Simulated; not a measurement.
**WS2: the cell at several levels of theory**

Aim: relax the published phase of WS2 (P6_3/mmc) with PBE-D3(BJ), r2SCAN+rVV10 and PBE-D4 and see how far the functionals disagree on the cell.

The COD entry's cell or inner coordinates are ideal or old and differ from later refinements, so a difference from it is no clean test against experiment.

Program: an electronic-structure code. PAW datasets, plane waves, zero pressure. The values are computed, spin-unpolarised, and not measurements.

**Measured values to compare with.**

From “Random anion distribution in MSxSe2−x (M = Mo, W) crystals and nanosheets”, 2018, pmc:9078701, for a bulk crystal of WS2: lattice constant a 3.1532 ± 0.0004 Å.

“Pressure coefficients for direct optical transitions in MoS2, MoSe2, WS2, and WSe2 crystals and semiconductor to metal transitions”, 2016, pmc:4877596 quotes, for a bulk crystal of WS2: lattice constant c 12.32 Å.

How close the calculation comes is told below.

## Step 1: The structure to begin with

The symmetry is P6_3/mmc (No. 194, hexagonal); conventional cell a = 3.180 Å, c = 12.500 Å, 18.24 Å³ an atom. Around W lie 6 S at 2.41 Å; around S lie 3 W at 2.41 Å.

Coordinates:

```xyz
6
Lattice="3.1800 0.0000 0.0000 -1.5900 2.7540 0.0000 0.0000 0.0000 12.5000" Properties=species:S:1:pos:R:3 pbc="T T T"
W     0.0000    1.8360    3.1250
W     1.5900    0.9180    9.3750
S     0.0000    1.8360    7.8125
S     1.5900    0.9180    1.5625
S     0.0000    1.8360   10.9375
S     1.5900    0.9180    4.6875
```

## Step 2: Relaxation with PBE-D3(BJ)

The input, input.yaml:

```yaml
crystal:
  lattice:
    - [3.18, 0.0, 0.0]
    - [-1.59, 2.753960784, 0.0]
    - [0.0, 0.0, 12.5]
  atoms:
    - { symbol: W, position: [0.3333333333, 0.6666666667, 0.25] }
    - { symbol: W, position: [0.6666666667, 0.3333333333, 0.75] }
    - { symbol: S, position: [0.3333333333, 0.6666666667, 0.625] }
    - { symbol: S, position: [0.6666666667, 0.3333333333, 0.125] }
    - { symbol: S, position: [0.3333333333, 0.6666666667, 0.875] }
    - { symbol: S, position: [0.6666666667, 0.3333333333, 0.375] }
kpoints:
  mp_grid: { grid: [12, 12, 2] }
hamiltonian:
  xc: pbe
  dispersion: d3bj
scf:
  occupations: { method: fermi_dirac, width: 0.02 }
relax:
  f_tol: 0.005
  cell: {}
output:
  write_density: true
  write_potential: true
  elf: true
  volumetric_format: npy
```

Run with:

```console
> dft run input.yaml --threads 4 --pin off --max-ram 9216MiB --backend cpu --events-out ev --progress --plain --runs-dir out
```

The log of the run:

```text
Warning: RAYON_NUM_THREADS=4 ignored (pool sized by the plan → 4); use --threads N
Engine: dft, aarch64-unknown-linux-gnu
Pseudopotentials: kind: paw
Pseudopotential: W, paw, valence charge 14, recommended cutoff 420 eV (normal), W.paw
Pseudopotential: S, paw, valence charge 6, recommended cutoff 420 eV (normal), S.paw
Functional definition: PBE
  parameter kappa = 0.804
  parameter beta = 0.06672455060314922
  exchange = pbe_x(kappa = kappa, mu = beta*pi^2/3)
  correlation = pbe_c(beta = beta)
Crystal: 6 atoms, lattice volume = 109.470 Å³
Basis set: ecut = 420 eV, 2129 PW (Γ), exchange–correlation on 48×48×180 points (8 copies of the dense FFT grid, shifted against one another)
Bands: 32, of which v1, the nominal top of the filled ones, is band 26 counted from 1 (25 counted from 0)
Symmetry: 24 space group operations
Space group: P63/mmc (ITA 194), of the structure as read, at distance tolerance 4.8e-5 Å
k-points: 38 of 288
Non-local potential: W, projectors of the file, l = 0: 3, l = 1: 2, l = 2: 2, l = 3: 1
Non-local potential: S, projectors of the file, l = 0: 2, l = 1: 2, l = 2: 2
PAW form: soft (Blöchl's): semilocal exchange-correlation on the pseudo side does not see the compensation charge
PAW one-centre angular grid: W, 590 points (default); XC on 64 Gauss nodes
PAW one-centre angular grid: S, 110 points (default); XC on 64 Gauss nodes
Initial density: superposition of atomic densities (neutral atoms: chi_scale 0, normalization atom), corrected by the library's trained network
Initial wavefunctions: pseudopotential atomic-orbital guess
Functional: x = pbe(κ = 0.804, μ = 0.2195149727645171), c = pbe(β = 0.06672455060314922)
SCF iter   1: F=—  HF=-24385.277913 eV  |F-HF|=—  |Δ(HF+E_count)|=         —  Δρ=5.08e-3  dr2=1.59e-2  ethr=1.77e-3  ⟨swp⟩=6.6  Hψ=5741  notcnv=0
preconditioner: auto → Resta (q_TF=auto, 2.410 Å⁻¹)  ε∞=7.5  [insulator: Δε(μ)=1.041 eV  Ē_g=8.375 eV  σ=0.020 eV  W_gap=1.00  n_scr=26 (ndim 8)  ℏωp=21.3 eV  f_vac=0.025  D(μ)=0.00/eV (n_scr^D=0)  ε∞_Penn≈7.5]
SCF iter   2: F=—  HF=-24385.282408 eV  |F-HF|=—  |Δ(HF+E_count)|=   4.49e-3  Δρ=2.71e-3  dr2=2.08e-3  ethr=3.05e-5  ⟨swp⟩=2.2  Hψ=2094  notcnv=0  defer=55
SCF iter   3: F=—  HF=-24385.286156 eV  |F-HF|=—  |Δ(HF+E_count)|=   3.75e-3  Δρ=1.18e-3  dr2=4.41e-4  ethr=3.99e-6  ⟨swp⟩=2.0  Hψ=1813  notcnv=0  defer=55
SCF iter   4: F=—  HF=-24385.287079 eV  |F-HF|=—  |Δ(HF+E_count)|=   9.23e-4  Δρ=6.44e-5  dr2=5.50e-6  ethr=8.47e-7  ⟨swp⟩=2.0  Hψ=1910  notcnv=0  defer=55
SCF iter   5: F=—  HF=-24385.287097 eV  |F-HF|=—  |Δ(HF+E_count)|=   1.78e-5  Δρ=1.39e-5  dr2=2.44e-7  ethr=1.06e-8  ⟨swp⟩=2.1  Hψ=1955  notcnv=0  defer=55
SCF iter   6: F=-24385.287097 eV  HF=-24385.287097 eV  |F-HF|=1.36e-8  |Δ(HF+E_count)|=   4.50e-8  Δρ=4.86e-6  dr2=3.27e-8  ethr=1.92e-10  ⟨swp⟩=9.0  Hψ=7902  notcnv=0
SCF 1 converged in 6 iterations: F = -24385.287097 eV  dr2 = 3.27e-8
relax step   1: F+E_penalty+E_count = -24385.28709700 eV  Δ(F+E_penalty+E_count) = +0.000e0 eV  max|allowed force component| = 1.359e-1 eV/Å  Δτ_max = 0.0000 Å  P = -1.528 GPa  Ω = 109.470 Å³  (6 SCF iters, dr2 threshold 1.00e-7 eV, accepted)
Crystal: 6 atoms, lattice volume = 99.168 Å³
Basis set: ecut = 420 eV, 1911 PW (Γ), exchange–correlation on 48×48×180 points (8 copies of the dense FFT grid, shifted against one another)
Initial density: handed on by an earlier stage of this run
Initial wavefunctions: those handed on with the density
iter 1 solved again at ethr=2.86e-4 eV; its pass at ethr=3.10e-3 eV (dr2=1.49e-1 eV) is discarded
SCF iter   1: F=—  HF=-24385.252782 eV  |F-HF|=—  |Δ(HF+E_count)|=         —  Δρ=9.05e-3  dr2=1.43e-1  ethr=2.86e-4  ⟨swp⟩=1.2  Hψ=6605  notcnv=0
preconditioner: auto → Resta (q_TF=auto, 2.450 Å⁻¹)  ε∞=7.8  [insulator: Δε(μ)=0.720 eV  Ē_g=8.566 eV  σ=0.020 eV  W_gap=1.00  n_scr=26 (ndim 8)  ℏωp=22.4 eV  f_vac=0.000  D(μ)=0.00/eV (n_scr^D=0)  ε∞_Penn≈7.8]
SCF iter   2: F=—  HF=-24385.229578 eV  |F-HF|=—  |Δ(HF+E_count)|=   2.32e-2  Δρ=5.28e-3  dr2=3.02e-2  ethr=2.75e-4  ⟨swp⟩=2.4  Hψ=1799  notcnv=0
SCF iter   3: F=—  HF=-24385.223838 eV  |F-HF|=—  |Δ(HF+E_count)|=   5.74e-3  Δρ=1.63e-3  dr2=8.35e-3  ethr=5.81e-5  ⟨swp⟩=2.1  Hψ=1943  notcnv=0
SCF iter   4: F=—  HF=-24385.222972 eV  |F-HF|=—  |Δ(HF+E_count)|=   8.65e-4  Δρ=6.01e-4  dr2=4.75e-4  ethr=1.61e-5  ⟨swp⟩=2.0  Hψ=1769  notcnv=0
SCF iter   5: F=—  HF=-24385.223142 eV  |F-HF|=—  |Δ(HF+E_count)|=   1.69e-4  Δρ=1.47e-4  dr2=2.53e-5  ethr=9.13e-7  ⟨swp⟩=2.0  Hψ=1876  notcnv=0
SCF iter   6: F=—  HF=-24385.223166 eV  |F-HF|=—  |Δ(HF+E_count)|=   2.41e-5  Δρ=2.46e-5  dr2=7.20e-7  ethr=4.86e-8  ⟨swp⟩=2.0  Hψ=1839  notcnv=0
SCF iter   7: F=-24385.223167 eV  HF=-24385.223167 eV  |F-HF|=6.09e-8  |Δ(HF+E_count)|=   1.28e-6  Δρ=5.36e-6  dr2=3.81e-8  ethr=1.15e-9  ⟨swp⟩=9.9  Hψ=8490  notcnv=0
SCF 2 converged in 7 iterations: F = -24385.223167 eV  dr2 = 3.81e-8
relax step   2: F+E_penalty+E_count = -24385.22316701 eV  Δ(F+E_penalty+E_count) = +6.393e-2 eV  max|allowed force component| = 4.060e-1 eV/Å  Δτ_max = 0.1230 Å  P = +2.779 GPa  Ω = 99.168 Å³  energy of the carried Pulay correction = +1.864e-3 eV  (7 SCF iters, dr2 threshold 6.00e-7 eV, rejected (line search))
Crystal: 6 atoms, lattice volume = 105.529 Å³
Basis set: ecut = 420 eV, 2033 PW (Γ), exchange–correlation on 48×48×180 points (8 copies of the dense FFT grid, shifted against one another)
iter 1 solved again at ethr=1.22e-4 eV; its pass at ethr=3.10e-3 eV (dr2=6.36e-2 eV) is discarded
SCF iter   1: F=—  HF=-24385.331813 eV  |F-HF|=—  |Δ(HF+E_count)|=         —  Δρ=5.65e-3  dr2=6.43e-2  ethr=1.22e-4  ⟨swp⟩=1.5  Hψ=6514  notcnv=0
preconditioner: auto → Resta (q_TF=auto, 2.425 Å⁻¹)  ε∞=7.6  [insulator: Δε(μ)=0.959 eV  Ē_g=8.463 eV  σ=0.020 eV  W_gap=1.00  n_scr=26 (ndim 8)  ℏωp=21.7 eV  f_vac=0.015  D(μ)=0.00/eV (n_scr^D=0)  ε∞_Penn≈7.6]
SCF iter   2: F=—  HF=-24385.321622 eV  |F-HF|=—  |Δ(HF+E_count)|=   1.02e-2  Δρ=3.26e-3  dr2=1.39e-2  ethr=1.22e-4  ⟨swp⟩=2.3  Hψ=1764  notcnv=0
SCF iter   3: F=—  HF=-24385.319333 eV  |F-HF|=—  |Δ(HF+E_count)|=   2.29e-3  Δρ=1.06e-3  dr2=4.15e-3  ethr=2.68e-5  ⟨swp⟩=2.0  Hψ=1931  notcnv=0
SCF iter   4: F=—  HF=-24385.318976 eV  |F-HF|=—  |Δ(HF+E_count)|=   3.58e-4  Δρ=4.15e-4  dr2=2.85e-4  ethr=7.99e-6  ⟨swp⟩=2.0  Hψ=1550  notcnv=0
SCF iter   5: F=—  HF=-24385.319128 eV  |F-HF|=—  |Δ(HF+E_count)|=   1.53e-4  Δρ=1.07e-4  dr2=1.13e-5  ethr=5.48e-7  ⟨swp⟩=2.0  Hψ=1894  notcnv=0
SCF iter   6: F=—  HF=-24385.319259 eV  |F-HF|=—  |Δ(HF+E_count)|=   1.30e-4  Δρ=1.85e-5  dr2=5.35e-7  ethr=2.17e-8  ⟨swp⟩=2.0  Hψ=1838  notcnv=0
SCF iter   7: F=—  HF=-24385.319258 eV  |F-HF|=—  |Δ(HF+E_count)|=   2.45e-7  Δρ=3.53e-6  dr2=1.67e-8  ethr=1.03e-9  ⟨swp⟩=2.0  Hψ=1901  notcnv=0
SCF iter   8: F=—  HF=-24385.319258 eV  |F-HF|=—  |Δ(HF+E_count)|=   4.74e-8  Δρ=9.40e-7  dr2=1.88e-9  ethr=3.22e-11  ⟨swp⟩=2.1  Hψ=1900  notcnv=0
SCF iter   9: F=-24385.319258 eV  HF=-24385.319258 eV  |F-HF|=7.28e-12  |Δ(HF+E_count)|=   1.67e-9  Δρ=1.85e-7  dr2=5.72e-11  ethr=1.00e-12  ⟨swp⟩=5.8  Hψ=7090  notcnv=0
SCF 3 converged in 9 iterations: F = -24385.319258 eV  dr2 = 5.72e-11
relax step   3: F+E_penalty+E_count = -24385.31925831 eV  Δ(F+E_penalty+E_count) = -3.216e-2 eV  max|allowed force component| = 2.414e-2 eV/Å  Δτ_max = 0.0482 Å  P = -0.459 GPa  Ω = 105.529 Å³  energy of the carried Pulay correction = +6.920e-4 eV  (9 SCF iters, accepted)
Crystal: 6 atoms, lattice volume = 104.441 Å³
iter 1 solved again at ethr=1.89e-6 eV; its pass at ethr=3.10e-3 eV (dr2=9.83e-4 eV) is discarded
SCF iter   1: F=—  HF=-24385.320835 eV  |F-HF|=—  |Δ(HF+E_count)|=         —  Δρ=1.06e-3  dr2=1.02e-3  ethr=1.89e-6  ⟨swp⟩=2.9  Hψ=6957  notcnv=0
preconditioner: auto → Resta (q_TF=auto, 2.429 Å⁻¹)  ε∞=7.6  [insulator: Δε(μ)=0.879 eV  Ē_g=8.472 eV  σ=0.020 eV  W_gap=1.00  n_scr=26 (ndim 8)  ℏωp=21.8 eV  f_vac=0.008  D(μ)=0.00/eV (n_scr^D=0)  ε∞_Penn≈7.6]
SCF iter   2: F=—  HF=-24385.320679 eV  |F-HF|=—  |Δ(HF+E_count)|=   1.57e-4  Δρ=5.95e-4  dr2=3.13e-4  ethr=1.89e-6  ⟨swp⟩=1.1  Hψ=1233  notcnv=0
SCF iter   3: F=—  HF=-24385.320687 eV  |F-HF|=—  |Δ(HF+E_count)|=   8.62e-6  Δρ=9.85e-5  dr2=2.24e-5  ethr=6.03e-7  ⟨swp⟩=2.1  Hψ=1688  notcnv=0
SCF iter   4: F=—  HF=-24385.320692 eV  |F-HF|=—  |Δ(HF+E_count)|=   4.96e-6  Δρ=5.84e-5  dr2=6.04e-6  ethr=4.32e-8  ⟨swp⟩=2.0  Hψ=1796  notcnv=0
SCF iter   5: F=-24385.320694 eV  HF=-24385.320694 eV  |F-HF|=4.80e-8  |Δ(HF+E_count)|=   1.58e-6  Δρ=1.83e-5  dr2=5.92e-7  ethr=1.15e-9  ⟨swp⟩=8.0  Hψ=9141  notcnv=0
SCF 4 converged in 5 iterations: F = -24385.320694 eV  dr2 = 5.92e-7
relax step   4: F+E_penalty+E_count = -24385.32069396 eV  Δ(F+E_penalty+E_count) = -1.436e-3 eV  max|allowed force component| = 2.321e-2 eV/Å  Δτ_max = 0.0138 Å  P = -0.058 GPa  Ω = 104.441 Å³  energy of the carried Pulay correction = +8.876e-4 eV  (5 SCF iters, dr2 threshold 6.00e-7 eV, accepted)
Crystal: 6 atoms, lattice volume = 104.613 Å³
iter 1 solved again at ethr=1.05e-7 eV; its pass at ethr=3.10e-3 eV (dr2=5.48e-5 eV) is discarded
SCF iter   1: F=—  HF=-24385.320707 eV  |F-HF|=—  |Δ(HF+E_count)|=         —  Δρ=2.64e-4  dr2=4.89e-5  ethr=1.05e-7  ⟨swp⟩=3.2  Hψ=6620  notcnv=0
preconditioner: auto → Resta (q_TF=auto, 2.428 Å⁻¹)  ε∞=7.6  [insulator: Δε(μ)=0.892 eV  Ē_g=8.471 eV  σ=0.020 eV  W_gap=1.00  n_scr=26 (ndim 8)  ℏωp=21.8 eV  f_vac=0.009  D(μ)=0.00/eV (n_scr^D=0)  ε∞_Penn≈7.6]
SCF iter   2: F=—  HF=-24385.320762 eV  |F-HF|=—  |Δ(HF+E_count)|=   5.50e-5  Δρ=1.38e-4  dr2=1.31e-5  ethr=9.40e-8  ⟨swp⟩=1.8  Hψ=1319  notcnv=0
SCF iter   3: F=—  HF=-24385.320759 eV  |F-HF|=—  |Δ(HF+E_count)|=   3.47e-6  Δρ=4.70e-5  dr2=2.96e-6  ethr=2.53e-8  ⟨swp⟩=2.1  Hψ=1645  notcnv=0
SCF iter   4: F=—  HF=-24385.320759 eV  |F-HF|=—  |Δ(HF+E_count)|=   2.49e-7  Δρ=1.17e-5  dr2=2.18e-7  ethr=5.69e-9  ⟨swp⟩=2.4  Hψ=1768  notcnv=0
SCF iter   5: F=-24385.320759 eV  HF=-24385.320759 eV  |F-HF|=9.06e-9  |Δ(HF+E_count)|=   9.71e-8  Δρ=2.75e-6  dr2=1.61e-8  ethr=6.47e-11  ⟨swp⟩=7.2  Hψ=8389  notcnv=0
SCF 5 converged in 5 iterations: F = -24385.320759 eV  dr2 = 1.61e-8
relax step   5: F+E_penalty+E_count = -24385.32075887 eV  Δ(F+E_penalty+E_count) = -6.491e-5 eV  max|allowed force component| = 1.433e-3 eV/Å  Δτ_max = 0.0035 Å  P = +0.007 GPa  Ω = 104.613 Å³  energy of the carried Pulay correction = +8.565e-4 eV  (5 SCF iters, dr2 threshold 3.37e-8 eV, accepted)
Initial wavefunctions: pseudopotential atomic-orbital guess (no wavefunctions were taken with the density)
iter 1 solved again at ethr=1.88e-7 eV; its pass at ethr=3.10e-3 eV (dr2=9.79e-5 eV) is discarded
SCF iter   1: F=—  HF=-24385.319896 eV  |F-HF|=—  |Δ(HF+E_count)|=         —  Δρ=7.67e-5  dr2=8.69e-7  ethr=1.88e-7  ⟨swp⟩=3.0  Hψ=8952  notcnv=0
preconditioner: auto → Resta (q_TF=auto, 2.428 Å⁻¹)  ε∞=7.6  [insulator: Δε(μ)=0.891 eV  Ē_g=8.471 eV  σ=0.020 eV  W_gap=1.00  n_scr=26 (ndim 8)  ℏωp=21.8 eV  f_vac=0.009  D(μ)=0.00/eV (n_scr^D=0)  ε∞_Penn≈7.6]
SCF iter   2: F=—  HF=-24385.319957 eV  |F-HF|=—  |Δ(HF+E_count)|=   6.11e-5  Δρ=4.01e-5  dr2=2.33e-7  ethr=1.67e-9  ⟨swp⟩=2.1  Hψ=1878  notcnv=0
SCF iter   3: F=—  HF=-24385.319957 eV  |F-HF|=—  |Δ(HF+E_count)|=   1.60e-7  Δρ=3.10e-6  dr2=1.45e-8  ethr=4.47e-10  ⟨swp⟩=2.8  Hψ=2192  notcnv=0
SCF iter   4: F=—  HF=-24385.319957 eV  |F-HF|=—  |Δ(HF+E_count)|=   1.27e-9  Δρ=1.38e-6  dr2=1.11e-9  ethr=2.79e-11  ⟨swp⟩=2.0  Hψ=1571  notcnv=0
SCF iter   5: F=—  HF=-24385.319957 eV  |F-HF|=—  |Δ(HF+E_count)|=  8.59e-10  Δρ=2.53e-7  dr2=1.19e-10  ethr=2.14e-12  ⟨swp⟩=2.1  Hψ=1758  notcnv=0
SCF iter   6: F=-24385.319957 eV  HF=-24385.319957 eV  |F-HF|=1.09e-11  |Δ(HF+E_count)|=  1.53e-10  Δρ=9.52e-8  dr2=2.35e-11  ethr=1.00e-12  ⟨swp⟩=6.5  Hψ=5691  notcnv=0
SCF 6 converged in 6 iterations: F = -24385.319957 eV  dr2 = 2.35e-11
relax step   6: F+E_penalty+E_count = -24385.31995698 eV  Δ(F+E_penalty+E_count) = +8.019e-4 eV  max|allowed force component| = 1.318e-3 eV/Å  Δτ_max = 0.0000 Å  P = +0.005 GPa  Ω = 104.613 Å³  stress off target by 2.90e-2 GPa  SCF on the basis re-selected at this cell (its energy is not comparable with the rows above)  (6 SCF iters)
basis re-selected at this cell: Δ(F+E_penalty+E_count) = +8.019e-4 eV, ΔP = -0.002 GPa vs the last step (what re-selecting the basis moved, of the pressure what is left beyond the Pulay correction that the steps carried, after the strain that the cell walked since its last selection, with what the two solves' SCF thresholds leave and, on support functions, any second-order correction that the steps lacked; it is no measure of the basis error at this ecutwfc). This SCF's stress stands 2.90e-2 GPa from its target on what of the cell is left free (relax.cell.stress_tol is 5.00e-2 GPa) and its largest allowed force component is 1.32e-3 eV/Å (relax.f_tol is 5.00e-3 eV/Å): within both
SCF converged after 6 iterations
Free energy (F): -24385.319957 eV
Harris-Foulkes:  -24385.319957 eV  (|F-HF|=1.09e-11)
Internal energy: -24385.319957 eV  (E = F + TS)
E sigma→0 (E₀):  -24385.319957 eV
Fermi energy:    12.494279 eV
--- Per-component energies (eV) ---
  E_band       = -357.426197
  E_kinetic    = 1334.646233
  E_local      = -3362.064340  (includes V_loc(G=0)·N_el)
  E_nonlocal   = 114.823775
  E_hartree    = 1328.398976
  E_xc         = -925.248089
  E_vxc        = -831.363753  (∫ρ·V_xc dr)
  E_paw        = -19526.335835  (= ΣΔE_a)
  E_vpaw       = -270.266183  (= ΣTr[D̂ρ^β])
  E_aug_tail   = -0.000123  (compensation charges beyond the density's cutoff)
  E_ewald      = -3346.929537
  E_disp       = -2.611018  (pairwise vdW)
  E_smearing   = -0.000000  (= −TS)
  E_closure    = -0.000000  (closes the sum)
  Σ components = -24385.319957   (vs F -24385.319957, Δ=0.00e0)
--- Forces (eV/Å), atoms counted from 1 ---
  atom   1  W      0.00000000     0.00000000     0.00000000
  atom   2  W     -0.00000000    -0.00000000    -0.00000000
  atom   3  S      0.00000000     0.00000000     0.00131768
  atom   4  S     -0.00000000    -0.00000000     0.00131768
  atom   5  S      0.00000000     0.00000000    -0.00131768
  atom   6  S     -0.00000000    -0.00000000    -0.00131768
  max |Σ_I F_I| component: 6.94e-18 eV/Å
--- Stress (GPa, compression-positive) ---
        0.021522      -0.000000       0.000000
       -0.000000       0.021522      -0.000000
        0.000000      -0.000000      -0.028959
  P = ⅓ Tr σ = 0.0047 GPa (0.047 kbar)
--- Band table (eV; the first three rows and the last of 38) ---
  k-point 0: bands = ["-62.5212", "-62.5212", "-26.8222", "-26.8221", "-26.6397", "-26.6397", "-26.6397", "-26.6397", "-3.6408", "-3.3580", "-2.1328", "-1.6059", "4.3032", "5.5044", "8.0763", "8.5537", "8.5537", "8.5718", "8.5718", "9.7800", "9.7800", "9.8480", "9.8480", "10.6448", "10.7691", "12.0666", "14.3182", "14.3182", "14.3312", "14.3312", "14.3372", "14.3372"]
  k-point 1: bands = ["-62.5212", "-62.5212", "-26.8221", "-26.8221", "-26.6397", "-26.6397", "-26.6397", "-26.6397", "-3.5186", "-3.5186", "-1.8556", "-1.8556", "4.8141", "4.8141", "8.5626", "8.5626", "8.5626", "8.5626", "9.1170", "9.1170", "9.8139", "9.8139", "9.8139", "9.8139", "11.7572", "11.7572", "14.3048", "14.3048", "14.3048", "14.3048", "14.4711", "14.4711"]
  k-point 2: bands = ["-62.5199", "-62.5199", "-26.8176", "-26.8175", "-26.6649", "-26.6649", "-26.6455", "-26.6455", "-3.5225", "-3.2397", "-2.0804", "-1.5689", "4.4457", "5.6459", "7.9073", "8.2409", "8.2712", "8.6656", "8.6915", "9.3448", "9.5903", "9.6644", "9.8432", "10.7711", "10.7867", "11.8192", "14.1977", "14.2193", "14.2214", "14.2859", "14.3114", "14.4758"]
  k-point 37: bands = ["-62.4996", "-62.4996", "-26.9129", "-26.9129", "-26.8773", "-26.8773", "-26.7451", "-26.7451", "-0.9534", "-0.9534", "-0.8908", "-0.8908", "5.5052", "5.5052", "5.9054", "5.9054", "6.8237", "6.8237", "7.2001", "7.2001", "8.2799", "8.2799", "8.8950", "8.8950", "11.3595", "11.3595", "13.3286", "13.3286", "14.5670", "14.5670", "15.4296", "15.4296"]
--- Relaxed structure (5 steps of the walk, 4 accepted, 1 SCFs on fresh bases) ---
  F+E_penalty+E_count = -24385.31995698 eV   max|allowed force component| = 1.318e-3 eV/Å   (the final SCF, on the basis selected at the relaxed cell)
  cell:  # Å, volume = 104.6128 Å³
    - [3.153788432942107, -4.7796864985946326e-33, 5.2917957663011994e-33]
    - [-1.5768942164710535, 2.7312609010893802, -2.4980646713681554e-33]
    - [2.3485094824216702e-32, 6.710027092633344e-34, 12.144763701350787]
  atoms:
    - { symbol: W, position: [0.3333333333333333, 0.6666666666666666, 0.25] }
    - { symbol: W, position: [0.6666666666666666, 0.3333333333333333, 0.7499999999999999] }
    - { symbol: S, position: [0.3333333333333333, 0.6666666666666666, 0.620321328930391] }
    - { symbol: S, position: [0.6666666666666666, 0.3333333333333333, 0.120321328930391] }
    - { symbol: S, position: [0.3333333333333333, 0.6666666666666666, 0.8796786710696091] }
    - { symbol: S, position: [0.6666666666666666, 0.3333333333333333, 0.3796786710696089] }
```

Wall time 14 s (4 threads of Arm Neoverse V1, shared host); peak memory 0.48 GiB.

The path of the relaxation:

| step | energy change (meV/atom) | largest force (eV/Å) | pressure (GPa) | volume (Å³/atom) |
| --- | --- | --- | --- | --- |
| 1 | 0.0 | 0.1359 | -1.53 | 18.245 |
| 2* | 10.7 | 0.4060 | 2.78 | 16.528 |
| 3 | -5.4 | 0.0241 | -0.46 | 17.588 |
| 4 | -5.6 | 0.0232 | -0.06 | 17.407 |
| 5 | -5.6 | 0.0014 | 0.01 | 17.435 |
| 6 | -5.5 | 0.0013 | 0.00 | 17.435 |

A star marks a trial step that the optimiser took back.

Step 6 solves the same cell on a plane-wave basis chosen anew, so the energy can jump there without a move.

The table lists every geometry solved, with passes on a fresh basis, whose energies don't compare exactly with the rows above.

|  | before | after | change |
| --- | --- | --- | --- |
| a (Å) | 3.180 | 3.154 | -0.82 % |
| c (Å) | 12.500 | 12.145 | -2.84 % |
| volume (Å³/atom) | 18.245 | 17.435 | -4.44 % |
| shortest distance (Å) | 2.411 | 2.407 | -0.14 % |
| space group | P6_3/mmc | P6_3/mmc | same |

Density in a lattice plane of the grid's cell (edges 3.15 and 12.14 Å, at 0.333 of the third edge), which holds W and S.

Values in e/Å³, 12 rows by 6 columns:
```
0.29 0.42 0.30 0.13 0.08 0.12
0.44 0.49 0.44 0.47 0.66 0.47
0.53 0.27 0.60 4.42 4.21 4.30
0.44 0.49 0.44 0.47 0.67 0.47
0.29 0.42 0.30 0.13 0.08 0.12
0.05 0.05 0.05 0.08 0.11 0.08
0.29 0.10 0.30 0.99 1.11 0.98
0.44 0.25 0.45 1.00 1.05 0.98
0.53 1.03 0.60 0.29 0.25 0.29
0.44 0.25 0.45 1.01 1.07 0.99
0.29 0.10 0.30 1.01 1.16 0.99
0.05 0.05 0.05 0.08 0.10 0.08
```
Columns run along the first of these edges and rows up along the second, over one cell in 6 and 12 even steps from the bottom left corner. Atoms in the plane (fractional): W at (0.67, 0.75), S at (0.67, 0.12), S at (0.67, 0.38).

ELF in the same plane.

Values, 12 rows by 6 columns:
```
0.66 0.78 0.64 0.22 0.07 0.21
0.57 0.68 0.56 0.24 0.28 0.24
0.22 0.33 0.25 0.72 0.07 0.68
0.57 0.68 0.56 0.24 0.29 0.24
0.66 0.77 0.64 0.22 0.07 0.21
0.05 0.07 0.05 0.20 0.39 0.20
0.66 0.10 0.64 0.86 0.72 0.86
0.57 0.16 0.56 0.80 0.55 0.79
0.22 0.40 0.25 0.19 0.19 0.19
0.57 0.16 0.56 0.80 0.57 0.79
0.66 0.10 0.64 0.87 0.77 0.86
0.04 0.05 0.04 0.16 0.37 0.16
```
Columns run along the first of these edges and rows up along the second, over one cell in 6 and 12 even steps from the bottom left corner. Atoms in the plane (fractional): W at (0.67, 0.75), S at (0.67, 0.12), S at (0.67, 0.38).

Both are smooth fields of the valence electrons: close to the nuclei they are not physical.

Outside the cores ELF peaks at 0.96 beside S, off the lines to its neighbours, 0.9 Å from S; 0.87 on the S–W line, 0.8 Å from S; 0.54 between the atoms, 1.8 Å from W.

(Part 1 of 2 ends here.)
